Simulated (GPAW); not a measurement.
# SrFeO3 (Pm-3m) in GPAW: notebook, part 3 of 3

GPAW 26.7.0. Earlier steps stand in the parts before.

**6. Band structure, RPBE, collinear spin, ferromagnetic start, spin-orbit coupling**

Input file run.py:

```python
import numpy as np
from ase.dft.bandgap import bandgap
from ase.io import read, write
from ase.units import GPa
from gpaw import GPAW, PW
from gpaw.spinorbit import soc_eigenstates

atoms = read('SrFeO3.cif')
atoms.set_initial_magnetic_moments([0.0, 3.0, 0.0, 0.0, 0.0])

calc = GPAW(mode=PW(800),
            xc='RPBE',
            kpts={'size': (5, 5, 5), 'gamma': True},
            occupations={'name': 'fermi-dirac', 'width': 0.05},
            nbands=33,
            convergence={'density': 1e-05, 'energy': 1e-05},
            maxiter=150,
            txt='gpaw.txt')
atoms.calc = calc
energy = atoms.get_potential_energy()
forces = atoms.get_forces()
stress = atoms.get_stress()
calc.write('gs.gpw')
write('result.traj', atoms)
print(f'Energy: {energy:.6f} eV')
print('Forces (eV/A):')
print(forces.round(4))
print('Stress (GPa):', (stress / GPa).round(3))
print('Moments:', calc.get_magnetic_moments().round(3))
print('Fermi level:', round(calc.get_fermi_level(), 4), 'eV')
print(f'Gap: {bandgap(calc)[0]:.4f} eV, direct: {bandgap(calc, direct=True)[0]:.4f} eV')

path = atoms.cell.bandpath('GXMGRX,MR', npoints=100, eps=1e-4)
bs_calc = calc.fixed_density(kpts=path, symmetry='off', nbands=48,
                             convergence={'bands': 'CBM+6.0', 'eigenstates': 1e-6}, txt='bands.txt')
bs = bs_calc.band_structure()
bs.write('bs.json')
print(f'Gap on the path: {bandgap(bs_calc)[0]:.4f} eV')

soc = soc_eigenstates(bs_calc, theta=0, phi=0)
np.savetxt('soc_bands.dat', soc.eigenvalues(), fmt='%.4f')
mesh = soc_eigenstates('gs.gpw', theta=0, phi=0)
np.savetxt('soc_mesh.dat', mesh.eigenvalues(), fmt='%.4f')
print('Fermi level with spin-orbit coupling:', round(mesh.fermi_level, 4), 'eV')
```

Input file SrFeO3.cif:

```cif
data_SrFeO3
_cell_length_a 3.82881379
_cell_length_b 3.82881379
_cell_length_c 3.82881379
_cell_angle_alpha 90.00000000
_cell_angle_beta 90.00000000
_cell_angle_gamma 90.00000000
_space_group_name_H-M_alt 'Pm-3m'
_space_group_name_Hall '-P 4 2 3'
_space_group_IT_number 221
loop_
_space_group_symop_operation_xyz
'x,y,z'
'-x,-y,-z'
'-y,x,z'
'y,-x,-z'
'-x,-y,z'
'x,y,-z'
'y,-x,z'
'-y,x,-z'
'x,-y,-z'
'-x,y,z'
'-y,-x,-z'
'y,x,z'
'-x,y,-z'
'x,-y,z'
'y,x,-z'
'-y,-x,z'
'z,x,y'
'-z,-x,-y'
'z,-y,x'
'-z,y,-x'
'z,-x,-y'
'-z,x,y'
'z,y,-x'
'-z,-y,x'
'-z,x,-y'
'z,-x,y'
'-z,-y,-x'
'z,y,x'
'-z,-x,y'
'z,x,-y'
'-z,y,x'
'z,-y,-x'
'y,z,x'
'-y,-z,-x'
'x,z,-y'
'-x,-z,y'
'-y,z,-x'
'y,-z,x'
'-x,z,y'
'x,-z,-y'
'-y,-z,x'
'y,z,-x'
'-x,-z,-y'
'x,z,y'
'y,-z,-x'
'-y,z,x'
'x,-z,y'
'-x,z,-y'
loop_
_atom_site_label
_atom_site_type_symbol
_atom_site_symmetry_multiplicity
_atom_site_Wyckoff_symbol
_atom_site_fract_x
_atom_site_fract_y
_atom_site_fract_z
_atom_site_occupancy
Sr1 Sr 1 a 0.0000000000 0.0000000000 0.0000000000 1
Fe1 Fe 1 b 0.5000000000 0.5000000000 0.5000000000 1
O1 O 3 c 0.5000000000 0.5000000000 0.0000000000 1
```

Potentials or basis: the program's PAW data sets (release 1.2.1) made for this functional, pw.

The run is started by

```console
$ OMP_NUM_THREADS=1 python run.py
```

gpaw.txt:

```text
__  _  _
 | _ |_)|_||  |
 |__||  | ||/\| - 26.7.0

Input parameters:
  mode=PW(ecut=800.0),
  convergence={'density': 1e-05, 'energy': 1e-05},
  kpts=MonkhorstPack(size=(5, 5, 5), gamma=True),
  maxiter=150,
  nbands=33,
  occupations=Occupations(name='fermi-dirac', width=0.05),
  xc=XC(name='RPBE')

Diagonalizing LCAO Hamiltonian
Converting LCAO to pw mode
   .--------.
  /|        |
 * |        |
 | |        |
 |O|  Fe    |
 | .-O------.
 |/   O    /
 Sr-------*

Atoms  # Å, Bohr magnetons
|   | symbol |        x |        y |        z |    initial magnetic moments |
|---|--------|----------|----------|----------|-----------------------------|
| 0 |     Sr | 0.000000 | 0.000000 | 0.000000 | ( 0.0000,  0.0000,  0.0000) |
| 1 |     Fe | 1.914407 | 1.914407 | 1.914407 | ( 0.0000,  0.0000,  3.0000) |
[... 256 lines left out ...]
| 0.000000 | 0.000000 | 0.008765 |  # Sr   0
| 0.000000 | 0.000000 | 2.642785 |  # Fe   1
| 0.000000 | 0.000000 | 0.081544 |  # O    2
| 0.000000 | 0.000000 | 0.081544 |  # O    3
| 0.000000 | 0.000000 | 0.081544 |  # O    4

Fermi level: 7.538
Eigenvalues  # (at kpt = [0.000, 0.000, 0.000])
| band index |      eig [eV] | occ [0-1] |      eig [eV] | occ [0-1] |
|------------|---------------|-----------|---------------|-----------|
|          0 |       -25.706 |     1.000 |       -25.696 |     1.000 |
|        ... |               |           |               |           |
|         12 |         3.789 |     1.000 |         5.630 |     1.000 |
|         13 |         5.299 |     1.000 |         6.278 |     1.000 |
|         14 |         5.299 |     1.000 |         6.278 |     1.000 |
|         15 |         5.299 |     1.000 |         6.278 |     1.000 |
|         16 |         5.305 |     1.000 |         6.684 |     1.000 |
|         17 |         5.305 |     1.000 |         6.684 |     1.000 |
[... 8 lines left out ...]
|         26 |        15.159 |     0.000 |        15.286 |     0.000 |
|         27 |        18.313 |     0.000 |        19.228 |     0.000 |
|        ... |               |           |               |           |
|         32 |        26.797 |     0.000 |        27.255 |     0.000 |

No gap
No difference between direct/indirect transitions

Forces  # eV/Ang
|       x |        y |       z |
|---------|----------|---------|
| 0.00000 |  0.00000 | 0.00000 |  # Sr   0
| 0.00000 |  0.00000 | 0.00000 |  # Fe   1
| 0.00000 | -0.00000 | 0.00000 |  # O    2
| 0.00000 |  0.00000 | 0.00000 |  # O    3
| 0.00000 |  0.00000 | 0.00000 |  # O    4

Stress tensor  # eV/Ang^3
|         x |         y |         z |
|-----------|-----------|-----------|
| -0.049006 |  0.000000 |  0.000000 |
|  0.000000 | -0.049006 |  0.000000 |
|  0.000000 |  0.000000 | -0.049006 |

# Writing to gs.gpw (mode='')
```

stdout:

```text
Energy: -34.025146 eV
Forces (eV/A):
[[ 0.  0.  0.]
 [ 0.  0.  0.]
 [ 0. -0.  0.]
 [ 0.  0.  0.]
 [ 0.  0.  0.]]
Stress (GPa): [-7.852 -7.852 -7.852  0.     0.     0.   ]
Moments: [0.009 2.643 0.082 0.082 0.082]
Fermi level: 7.5376 eV
Gap: 0.0000 eV, direct: 0.0000 eV
Gap on the path: 0.0000 eV
Fermi level with spin-orbit coupling: 7.5357 eV
```

bands.txt:

```text
Diagonalizing LCAO Hamiltonian
Converting LCAO to pw mode
convergence criteria:
- Maximum integral of absolute [eigenst]ate change: 1e-06 eV^2 / valence electron
maximum number of iterations: 150

SCF iterations
|iter     | |      energy | eigst |  dens |  magmom |
[... 107 lines left out ...]
         [0.5       , 0.5       , 0.19230769],
         [0.5       , 0.5       , 0.23076923],
         [0.5       , 0.5       , 0.26923077],
         [0.5       , 0.5       , 0.30769231],
         [0.5       , 0.5       , 0.34615385],
         [0.5       , 0.5       , 0.38461538],
         [0.5       , 0.5       , 0.42307692],
         [0.5       , 0.5       , 0.46153846],
         [0.5       , 0.5       , 0.5       ]])),
  maxiter=150,
  nbands=48,
  occupations=Occupations(name='fermi-dirac', width=0.05),
  symmetry=Symmetry(point_group=False, time_reversal=False),
  xc=XC(name='RPBE')
```

It took 3.6 min on 1 thread of AMD EPYC 7B13 (Zen 3), shared host; peak memory 0.83 GiB.

What came out:

```yaml
Free_energy: -34.0356 eV
Pressure: 7.9 GPa
Band_gap_along_the_path: none (metal or under the smearing width)
Net_moment: 3.11 μB per cell
Site_moments: Sr +0.01; Fe +2.64; O +0.08 μB
```

Levels at the corners of the path, in eV from the Fermi level:
```csv
point,band 34,band 35,band 36,band 37,band 38,band 39
Γ,-1.41,-1.27,-1.25,-1.23,-0.88,-0.85
X,-1.76,-1.11,-1.11,-0.79,0.28,0.46
M,-1.14,-1.04,-0.78,0.73,0.78,0.91
Γ,-1.41,-1.27,-1.25,-1.23,-0.88,-0.85
R,-0.69,-0.69,1.11,1.13,1.15,2.68
X,-1.76,-1.11,-1.11,-0.79,0.28,0.46
M,-1.14,-1.04,-0.78,0.73,0.78,0.91
R,-0.69,-0.69,1.11,1.13,1.15,2.68
```

Caveat: spin-orbit coupling was added after a scalar SCF, so levels and gaps hold it while energy, forces, pressure and moments don't; this program's spin-orbit splittings come out too wide for heavy elements; a cell with one magnetic atom can't hold antiferromagnetic order, which such compounds often take; semilocal functionals often make such compounds metallic where correlation or magnetic order opens a gap, which also shifts bond lengths.

**7. Overview**

```tsv
task	level	potentials or basis	spin	U	band path	band points	spin axis theta (degrees)	spin axis phi (degrees)	pressure (GPa)	moment (μB)
band structure	mBEEF	GPAW PAW data sets (gpaw-data 1.2.1), pw	collinear, ferromagnetic start, SOC	-	GXMGRX,MR	80	0	0	3.3	3.77
equation of state	revPBE+D3	the program's PAW data sets (release 1.2.1) made for this functional, pw	collinear, ferromagnetic start	-	-	-	-	-	-	-
band structure	rSCAN	GPAW PAW data sets (gpaw-data 1.2.1), pw	collinear, ferromagnetic start, SOC	-	GXMGRX,MR	80	90	45	0.1	3.79
band structure	PBE+U	GPAW PAW data sets (gpaw-data 1.2.1), pw	collinear, ferromagnetic start	Fe d U = 3.5 eV	GXMGRX,MR	60	-	-	10.2	4.01
band structure	RPBE	the program's PAW data sets (release 1.2.1) made for this functional, pw	collinear, ferromagnetic start, SOC	-	GXMGRX,MR	100	0	0	7.9	3.11
```

Alike in all rows: cell as given; k mesh 5 × 5 × 5; cutoff (eV) 800; smearing fermi-dirac 0.05 eV.

Caveats: a cell with one magnetic atom can't hold antiferromagnetic order, which such compounds often take (some runs); spin-orbit coupling was added after a scalar SCF, so levels and gaps hold it while energy, forces, pressure and moments don't (some runs); this program's spin-orbit splittings come out too wide for heavy elements (some runs); semilocal functionals often make such compounds metallic where correlation or magnetic order opens a gap, which also shifts bond lengths (some runs); the PAW data sets were made with another functional, which shifts forces and pressure a little (some runs).

Total energies depend on the potentials used, so only differences within one code and one set of settings carry meaning.
